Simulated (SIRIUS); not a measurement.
# ZrS (Fm-3m) in SIRIUS: convergence with k mesh, part 2 of 2

SIRIUS 7.12.0.

## (4) With k mesh 4 × 4 × 4

Contents of sirius.json:

```json
{
  "control": {
    "processing_unit": "cpu",
    "std_evp_solver_name": "lapack",
    "gen_evp_solver_name": "lapack",
    "verbosity": 2,
    "print_forces": true,
    "ortho_rf": true,
    "use_second_variation": true,
    "rmt_max": 3.0,
    "num_bands_to_print": 21,
    "save_wf": true
  },
  "parameters": {
    "electronic_structure_method": "full_potential_lapwlo",
    "xc_functionals": ["XC_GGA_X_PBE", "XC_GGA_C_PBE"],
    "core_relativity": "dirac",
    "valence_relativity": "iora",
    "num_fv_states": 21,
    "smearing": "fermi_dirac",
    "smearing_width": 0.0018374661,
    "pw_cutoff": 20,
    "gk_cutoff": 3.46,
    "lmax_apw": 10,
    "lmax_rho": 8,
    "lmax_pot": 8,
    "num_mag_dims": 0,
    "auto_rmt": 0,
    "ngridk": [4, 4, 4],
    "shiftk": [0, 0, 0],
    "num_dft_iter": 80,
    "energy_tol": 1e-07,
    "density_tol": 1e-05,
    "use_symmetry": true
  },
  "settings": {"tol_ne": 1e-10},
  "iterative_solver": {"type": "exact"},
  "mixer": {"type": "anderson", "beta": 0.5, "max_history": 8},
  "unit_cell": {
    "lattice_vectors": [[0.0, 4.9605310771, 4.9605310771], [4.9605310771, 0.0, 4.9605310771], [4.9605310771, 4.9605310771, 0.0]],
    "atom_types": ["S", "Zr"],
    "atom_files": {"S": "S.json", "Zr": "Zr.json"},
    "atoms": {"S": [[0.5, 0.5, 0.5]], "Zr": [[0.0, 0.0, 0.0]]}
  }
}
```

Contents of S.json:

```json
{
  "name": "sulphur",
  "symbol": "S",
  "number": 16,
  "mass": 32.065,
  "rmin": 1e-06,
  "rmt": 2.29,
  "nrmt": 800,
  "rinf": 13.52,
  "core": "1s2s",
  "valence": [
    {"basis": [{"enu": 0.17, "dme": 0, "n": 0, "auto": 0}, {"enu": 0.17, "dme": 1, "n": 0, "auto": 0}]},
    {"l": 0, "n": 1, "basis": [{"enu": 0.1334, "dme": 0, "n": 0, "auto": 0}]},
    {"l": 1, "n": 2, "basis": [{"enu": 0.27, "dme": 0, "n": 0, "auto": 0}]},
    {"l": 2, "n": 3, "basis": [{"enu": 0.27, "dme": 0, "n": 0, "auto": 0}]},
    {"l": 3, "n": 4, "basis": [{"enu": 0.27, "dme": 0, "n": 0, "auto": 0}]}
  ],
  "lo": [
    {
      "l": 0,
      "basis": [{"enu": 0.1334, "dme": 0, "n": 0, "auto": 0}, {"enu": 0.1334, "dme": 1, "n": 0, "auto": 0}]
    },
    {
      "l": 0,
      "basis": [{"enu": 0.1334, "dme": 1, "n": 0, "auto": 0}, {"enu": 0.1334, "dme": 2, "n": 0, "auto": 0}]
    },
    {
      "l": 0,
      "basis": [{"enu": 0.1334, "dme": 0, "n": 0, "auto": 0}, {"enu": 2.4217, "dme": 0, "n": 0, "auto": 0}]
    },
    {"l": 1, "basis": [{"enu": 0.27, "dme": 0, "n": 0, "auto": 0}, {"enu": 0.27, "dme": 1, "n": 0, "auto": 0}]},
    {
      "l": 1,
      "basis": [{"enu": -5.2182, "dme": 0, "n": 2, "auto": 1}, {"enu": -5.2182, "dme": 1, "n": 2, "auto": 1}]
    },
    {
      "l": 1,
      "basis": [{"enu": -5.2182, "dme": 1, "n": 2, "auto": 1}, {"enu": 0.27, "dme": 0, "n": 0, "auto": 0}]
    },
    {"l": 1, "basis": [{"enu": 0.27, "dme": 0, "n": 0, "auto": 0}, {"enu": 3.7787, "dme": 0, "n": 0, "auto": 0}]},
    {"l": 2, "basis": [{"enu": 0.27, "dme": 0, "n": 0, "auto": 0}, {"enu": 0.27, "dme": 1, "n": 0, "auto": 0}]},
    {"l": 2, "basis": [{"enu": 0.27, "dme": 1, "n": 0, "auto": 0}, {"enu": 0.27, "dme": 2, "n": 0, "auto": 0}]},
    {"l": 2, "basis": [{"enu": 0.27, "dme": 0, "n": 0, "auto": 0}, {"enu": 3.2448, "dme": 0, "n": 0, "auto": 0}]},
    {"l": 3, "basis": [{"enu": 0.27, "dme": 0, "n": 0, "auto": 0}, {"enu": 0.27, "dme": 1, "n": 0, "auto": 0}]}
  ],
  "free_atom": [... radial grid and density of the free atom, the start of the SCF ...]
}
```

Contents of Zr.json:

```json
{
  "name": "zirconium",
  "symbol": "Zr",
  "number": 40,
  "mass": 91.224,
  "rmin": 1e-06,
  "rmt": 2.54,
  "nrmt": 800,
  "rinf": 17.42,
  "core": "1s2s2p3s3p3d",
  "valence": [
    {"basis": [{"enu": 0.17, "dme": 0, "n": 0, "auto": 0}, {"enu": 0.17, "dme": 1, "n": 0, "auto": 0}]},
    {"l": 0, "n": 1, "basis": [{"enu": 0.27, "dme": 0, "n": 0, "auto": 0}]},
    {"l": 1, "n": 2, "basis": [{"enu": 0.27, "dme": 0, "n": 0, "auto": 0}]},
    {"l": 2, "n": 3, "basis": [{"enu": 0.27, "dme": 0, "n": 0, "auto": 0}]},
    {"l": 3, "n": 4, "basis": [{"enu": 0.27, "dme": 0, "n": 0, "auto": 0}]}
  ],
  "lo": [
    {"l": 0, "basis": [{"enu": 0.27, "dme": 0, "n": 0, "auto": 0}, {"enu": 0.27, "dme": 1, "n": 0, "auto": 0}]},
    {
      "l": 0,
      "basis": [{"enu": -1.5912, "dme": 0, "n": 4, "auto": 1}, {"enu": -1.5912, "dme": 1, "n": 4, "auto": 1}]
    },
    {
      "l": 0,
      "basis": [{"enu": -1.5912, "dme": 1, "n": 4, "auto": 1}, {"enu": 0.27, "dme": 0, "n": 0, "auto": 0}]
    },
    {"l": 0, "basis": [{"enu": 0.27, "dme": 0, "n": 0, "auto": 0}, {"enu": 2.75, "dme": 0, "n": 0, "auto": 0}]},
    {"l": 1, "basis": [{"enu": 0.27, "dme": 0, "n": 0, "auto": 0}, {"enu": 0.27, "dme": 1, "n": 0, "auto": 0}]},
    {
      "l": 1,
      "basis": [{"enu": -0.7859, "dme": 0, "n": 4, "auto": 1}, {"enu": -0.7859, "dme": 1, "n": 4, "auto": 1}]
    },
    {
      "l": 1,
      "basis": [{"enu": -0.7859, "dme": 1, "n": 4, "auto": 1}, {"enu": 0.27, "dme": 0, "n": 0, "auto": 0}]
    },
    {"l": 1, "basis": [{"enu": 0.27, "dme": 0, "n": 0, "auto": 0}, {"enu": 3.122, "dme": 0, "n": 0, "auto": 0}]},
    {"l": 2, "basis": [{"enu": 0.27, "dme": 0, "n": 0, "auto": 0}, {"enu": 0.27, "dme": 1, "n": 0, "auto": 0}]},
    {"l": 2, "basis": [{"enu": 0.27, "dme": 1, "n": 0, "auto": 0}, {"enu": 0.27, "dme": 2, "n": 0, "auto": 0}]},
    {"l": 2, "basis": [{"enu": 0.27, "dme": 0, "n": 0, "auto": 0}, {"enu": 2.688, "dme": 0, "n": 0, "auto": 0}]},
    {"l": 3, "basis": [{"enu": 0.27, "dme": 0, "n": 0, "auto": 0}, {"enu": 0.27, "dme": 1, "n": 0, "auto": 0}]},
    {"l": 3, "basis": [{"enu": 0.27, "dme": 0, "n": 0, "auto": 0}, {"enu": 2.967, "dme": 0, "n": 0, "auto": 0}]}
  ],
  "free_atom": [... radial grid and density of the free atom, the start of the SCF ...]
}
```

Contents of sirius_start.json:

```json
{
  "control": {
    "processing_unit": "cpu",
    "std_evp_solver_name": "lapack",
    "gen_evp_solver_name": "lapack",
    "verbosity": 1,
    "print_forces": false,
    "ortho_rf": true,
    "use_second_variation": true,
    "rmt_max": 3.0,
    "num_bands_to_print": 21,
    "save_wf": false
  },
  "parameters": {
    "electronic_structure_method": "full_potential_lapwlo",
    "xc_functionals": ["XC_LDA_X", "XC_LDA_C_PW"],
    "core_relativity": "dirac",
    "valence_relativity": "iora",
    "num_fv_states": 21,
    "smearing": "fermi_dirac",
    "smearing_width": 0.0055123983,
    "pw_cutoff": 20,
    "gk_cutoff": 2.77,
    "lmax_apw": 10,
    "lmax_rho": 8,
    "lmax_pot": 8,
    "num_mag_dims": 0,
    "auto_rmt": 0,
    "ngridk": [2, 2, 2],
    "shiftk": [0, 0, 0],
    "num_dft_iter": 30,
    "energy_tol": 0.01,
    "density_tol": 0.05,
    "use_symmetry": true
  },
  "settings": {"tol_ne": 1e-10},
  "iterative_solver": {"type": "exact"},
  "mixer": {"type": "anderson", "beta": 0.5, "max_history": 8},
  "unit_cell": {
    "lattice_vectors": [[0.0, 4.9605310771, 4.9605310771], [4.9605310771, 0.0, 4.9605310771], [4.9605310771, 4.9605310771, 0.0]],
    "atom_types": ["S", "Zr"],
    "atom_files": {"S": "S.json", "Zr": "Zr.json"},
    "atoms": {"S": [[0.5, 0.5, 0.5]], "Zr": [[0.0, 0.0, 0.0]]}
  }
}
```

Started as:

```console
$ OMP_NUM_THREADS=1 sirius.scf --input=sirius_start.json --output=start.json
$ OMP_NUM_THREADS=1 sirius.scf --input=sirius.json --output=output.json --task=1
```

Results:

```yaml
Free_energy: -108805.1516 eV
Band_gap_on_the_k_mesh: none (metal or under the smearing width)
All_electrons_inside_the_program's_atomic_spheres: Zr 37.87; S 15.00 (radii S 2.29, Zr 2.54 bohr)
```

## (5) With k mesh 5 × 5 × 5

Edit sirius.json of step 4 so:

```diff
@@ -28,3 +28,3 @@
     "auto_rmt": 0,
-    "ngridk": [4, 4, 4],
+    "ngridk": [5, 5, 5],
     "shiftk": [0, 0, 0],
```

S.json is that of step 4.

Zr.json is that of step 4.

sirius_start.json is that of step 4.

Started as:

```console
$ OMP_NUM_THREADS=1 sirius.scf --input=sirius_start.json --output=start.json
$ OMP_NUM_THREADS=1 sirius.scf --input=sirius.json --output=output.json --task=1
```

Results:

```
Free energy                                       : -108805.1782 eV
Band gap on the k mesh                            : none (metal or under the smearing width)
All electrons inside the program's atomic spheres : Zr 37.87; S 15.01 (radii S 2.29, Zr 2.54 bohr)
```

## (6) With k mesh 7 × 7 × 7

Edit sirius.json of step 5 so:

```diff
@@ -28,3 +28,3 @@
     "auto_rmt": 0,
-    "ngridk": [5, 5, 5],
+    "ngridk": [7, 7, 7],
     "shiftk": [0, 0, 0],
```

S.json is that of step 5.

Zr.json is that of step 5.

Edit sirius_start.json of step 5 so:

```diff
@@ -28,3 +28,3 @@
     "auto_rmt": 0,
-    "ngridk": [2, 2, 2],
+    "ngridk": [3, 3, 3],
     "shiftk": [0, 0, 0],
```

Potentials or basis: all-electron FP-LAPW, apw+lo standard.

Started as:

```console
$ OMP_NUM_THREADS=1 sirius.scf --input=sirius_start.json --output=start.json
$ OMP_NUM_THREADS=1 sirius.scf --input=sirius.json --output=output.json --task=1
```

Results:

```yaml
Free_energy: -108805.1391 eV
Band_gap_on_the_k_mesh: none (metal or under the smearing width)
All_electrons_inside_the_program's_atomic_spheres: Zr 37.85; S 15.02 (radii S 2.29, Zr 2.54 bohr)
```

## (7) With k mesh 9 × 9 × 9

Edit sirius.json of step 6 so:

```diff
@@ -28,3 +28,3 @@
     "auto_rmt": 0,
-    "ngridk": [7, 7, 7],
+    "ngridk": [9, 9, 9],
     "shiftk": [0, 0, 0],
```

S.json is that of step 6.

Zr.json is that of step 6.

Edit sirius_start.json of step 6 so:

```diff
@@ -28,3 +28,3 @@
     "auto_rmt": 0,
-    "ngridk": [3, 3, 3],
+    "ngridk": [4, 4, 4],
     "shiftk": [0, 0, 0],
```

Started as:

```console
$ OMP_NUM_THREADS=1 sirius.scf --input=sirius_start.json --output=start.json
$ OMP_NUM_THREADS=1 sirius.scf --input=sirius.json --output=output.json --task=1
```

The run converged. Its results:

```
Free energy                                       : -108805.1254 eV
Band gap on the k mesh                            : none (metal or under the smearing width)
All electrons inside the program's atomic spheres : Zr 37.86; S 15.01 (radii S 2.29, Zr 2.54 bohr)
```

## (8) With k mesh 11 × 11 × 11

Edit sirius.json of step 7 so:

```diff
@@ -28,3 +28,3 @@
     "auto_rmt": 0,
-    "ngridk": [9, 9, 9],
+    "ngridk": [11, 11, 11],
     "shiftk": [0, 0, 0],
```

S.json is that of step 7.

Zr.json is that of step 7.

sirius_start.json is that of step 7.

Started as:

```console
$ OMP_NUM_THREADS=1 sirius.scf --input=sirius_start.json --output=start.json
$ OMP_NUM_THREADS=1 sirius.scf --input=sirius.json --output=output.json --task=1
```

The run converged. Its results:

```
Free energy                                       : -108805.1198 eV
Band gap on the k mesh                            : none (metal or under the smearing width)
All electrons inside the program's atomic spheres : Zr 37.86; S 15.01 (radii S 2.29, Zr 2.54 bohr)
```

## (9) The series at a glance

```tsv
k mesh	energy less the tightest run, at zero smearing (meV/atom)	gap on the mesh (eV)	SCF cycles
1 × 1 × 1	6768.99	0.178	48
3 × 3 × 3	92.42	0.000	10
4 × 4 × 4	-14.94	0.000	8
5 × 5 × 5	-30.84	0.000	7
7 × 7 × 7	-10.06	0.000	8
9 × 9 × 9	-3.33	0.000	8
11 × 11 × 11	0.00	0.000	8
```

Against the tightest run, the gap on the mesh stays within 0.01 eV from 3 × 3 × 3 on. Not settled before the last step: the energy (to 1 meV/atom). Meshes of other sizes hit other points, so gaps and Fermi surfaces needn't settle smoothly. The tightest run that finished is the yardstick and may itself not be fully converged.
